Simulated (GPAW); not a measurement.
TaSeS:

```
Ta Se S
1.0
     3.43333    0.00000    0.00000
    -1.71666    2.97335    0.00000
     0.00000    0.00000    6.39995
Ta Se S
1 1 1
Direct
  0.00000 0.00000 0.01060
  0.66667 0.33333 0.74391
  0.33333 0.66667 0.24549
```

The cell comes from a database or a generator and needn't be the stable form of this composition.

Base run:

```yaml
Program: GPAW 26.7.0
Functional: PBEsol
Potentials_or_basis: PAW data sets generated in the run's folder for this functional
Cutoff: 600 eV
Basis: pw
k_mesh: 9 × 9 × 4
Occupations: fermi-dirac, width 0.05 eV
Spin: no spin polarisation
Hubbard_terms: Ta d U = 3 eV
```

Its results: pressure -1.9 GPa; largest force 0.262 eV/Å.

The run is repeated on the same cell with these changes: hubbard terms from Ta d U = 3 eV to Ta d U = 1 eV. What comes out?

Pressure -3.5 GPa; largest force 0.355 eV/Å.

Caveats: this functional lacks dispersion, which binds the layers, so the pressure and a relaxed spacing across them are unreliable; U without spin polarisation on a metal has little footing.

Not every run made on this cell is shown here.

Cost: two timed runs behind this (PBEsol+U band structure; inputs of 3 atoms) needed 1.8 min of wall time each, on one thread of Arm Neoverse V1. The hosts were shared, so the times are rough.
